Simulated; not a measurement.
**How much do the gradients of Mo2N depend on the method?**

Cell: an entry of the Crystallography Open Database (COD), ions relaxed with PBE at fixed cell.

```cif
data_structure
_symmetry_space_group_name_H-M 'P 1'
_symmetry_Int_Tables_number 1
_cell_length_a 4.9820
_cell_length_b 4.9820
_cell_length_c 4.9820
_cell_angle_alpha 130.139
_cell_angle_beta 130.139
_cell_angle_gamma 73.185
_cell_volume 70.56
loop_
_atom_site_label
_atom_site_type_symbol
_atom_site_fract_x
_atom_site_fract_y
_atom_site_fract_z
_atom_site_occupancy
Mo1 Mo 0.26103 0.26103 0.00000 1
Mo2 Mo 0.01103 0.51103 0.50000 1
Mo3 Mo 0.48897 0.98897 0.50000 1
Mo4 Mo 0.73897 0.73897 0.00000 1
N5 N 0.00000 0.00000 0.00000 1
N6 N 0.75000 0.25000 0.50000 1
```

Atom numbers follow the list; atoms alike are taken as one site, whose name carries the number of the first.

First run. The numbers come from a DFT calculation (PBE, plane waves and PAW, scalar-relativistic, 420 eV cutoff, Γ-centred 16×16×16 k-points, Fermi–Dirac smearing 0.05 eV).

```tsv
site	atom	V_zz (10²¹ V/m²)	η
Mo	1	-4.57	0.38
N	5	1.34	0.00
```

Second run. The same atoms and settings, except that spin–orbit coupling is included (fully relativistic PAW files).

Q: What does the second run give?

A: 

```json
{"site": "Mo", "atom": "1", "V_zz": "-4.59", "η": "0.36", "change of V_zz": "-0.02"}
{"site": "N", "atom": "5", "V_zz": "1.33", "η": "0.00", "change of V_zz": "-0.01"}
```

No V_zz moves by more than 0.02.

With no gap above 0.1 eV, as in a metal, the gradients converge slowly in k; expect changes of a tenth or more on a denser mesh.
For the first run: At this cell the PBE pressure is 9 GPa, so with PBE the cell would grow if it were relaxed.
For the second run: At this cell the PBE pressure is 10 GPa, so with PBE the cell would grow if it were relaxed.

Cost: of two timed runs behind this (inputs of 6 atoms), the shorter took 1.9 min of wall time and the longer 5.2 min, on one thread of Intel Xeon 6975P-C (Granite Rapids). Launch command: `dft run input.yaml --threads 1 --pin off --max-ram 3072MiB --backend cpu --events-out ev --progress --plain --runs-dir out`. The hosts were shared, so the times are rough. The program was a development build.
